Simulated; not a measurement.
# NiPt: band structure with r2SCAN

The system is NiPt.

```
Pt Ni
1.0
     2.70994    0.00000    0.00000
     0.00000    2.70994    0.00000
     0.00000    0.00000    3.57832
Pt Ni
1 1
Direct
  0.00000 0.00000 0.00000
  0.50000 0.50000 0.50000
```

The cell comes from a database or a generator and needn't be the stable form of this composition.

* Program: an electronic-structure code
* Task: band structure
* Functional: r2SCAN
* Potentials or basis: built-in PAW
* Cutoff: 500 eV (not typed: the program's choice for these potentials)
* k mesh: 10 × 10 × 8
* Occupations: fermi-dirac, width 0.05 eV
* Spin: collinear spin, ferromagnetic start
* Starting moments: [0.0, 1.0] μB
* Path: [["G", "X", "M", "G", "Z", "R", "A", "Z"], ["X", "R"], ["M", "A"]]
* Points for each segment of the path: 14

```yaml
Pressure: -0.2 GPa
Band_gap_on_the_k_mesh: none (metal or under the smearing width)
Net_moment: 1.36 μB per cell
Absolute_moment: 1.54 μB per cell
Site_moments: Pt +0.43; Ni +1.01 μB
```

Stress tensor (GPa, compression positive):
```
 0.08  0.00  0.00
 0.00  0.08  0.00
 0.00  0.00 -0.61
```

Levels at the corners of the path, in eV from the Fermi level:
Spin up:
```tsv
point	band 17	band 18	band 19	band 20	band 21	band 22
Γ	-0.58	-0.58	-0.51	3.14	11.22	12.19
X	-2.34	-1.71	-0.07	2.27	11.38	11.56
M	-0.51	0.62	1.68	1.68	8.07	10.16
Γ	-0.58	-0.58	-0.51	3.14	11.22	12.19
Z	-2.35	-2.17	-1.79	-0.91	16.16	16.92
R	-0.51	-0.45	-0.38	-0.24	5.07	7.22
A	-1.23	0.63	7.28	7.28	7.51	8.69
Z	-2.35	-2.17	-1.79	-0.91	16.16	16.92
X	-2.34	-1.71	-0.07	2.27	11.38	11.56
R	-0.51	-0.45	-0.38	-0.24	5.07	7.22
M	-0.51	0.62	1.68	1.68	8.07	10.16
A	-1.23	0.63	7.28	7.28	7.51	8.69
```
Spin down:
| point | band 14 | band 15 | band 16 | band 17 | band 18 | band 19 | band 20 | band 21 |
| --- | --- | --- | --- | --- | --- | --- | --- | --- |
| Γ | -1.76 | -1.20 | -0.96 | 0.27 | 0.90 | 0.90 | 3.00 | 11.52 |
| X | -2.36 | -1.75 | -1.23 | -1.06 | -0.39 | 0.70 | 2.65 | 11.57 |
| M | -0.11 | 0.39 | 1.00 | 1.00 | 1.20 | 1.52 | 1.52 | 8.50 |
| Γ | -1.76 | -1.20 | -0.96 | 0.27 | 0.90 | 0.90 | 3.00 | 11.52 |
| Z | -1.91 | -1.91 | -1.59 | -0.59 | -0.59 | -0.56 | -0.42 | 16.26 |
| R | -1.91 | -0.53 | -0.35 | -0.30 | 0.55 | 0.57 | 0.60 | 5.79 |
| A | -1.98 | -1.29 | -1.29 | -0.11 | 1.21 | 7.67 | 7.67 | 7.78 |
| Z | -1.91 | -1.91 | -1.59 | -0.59 | -0.59 | -0.56 | -0.42 | 16.26 |
| X | -2.36 | -1.75 | -1.23 | -1.06 | -0.39 | 0.70 | 2.65 | 11.57 |
| R | -1.91 | -0.53 | -0.35 | -0.30 | 0.55 | 0.57 | 0.60 | 5.79 |
| M | -0.11 | 0.39 | 1.00 | 1.00 | 1.20 | 1.52 | 1.52 | 8.50 |
| A | -1.98 | -1.29 | -1.29 | -0.11 | 1.21 | 7.67 | 7.67 | 7.78 |

Wall time 26 s on 2 threads of Intel(R) Xeon(R) Platinum 8259CL CPU @ 2.50GHz (Skylake/Cascade Lake), with other jobs on the host, peak memory 0.54 GiB.

Caveat: the magnetic or orbital state may not be the lowest; spin-orbit coupling is left out, which moves the levels of the heavy elements; the PAW data sets come from PBE, with cores solved anew for the run's functional, which leaves a small shift of forces and pressure.
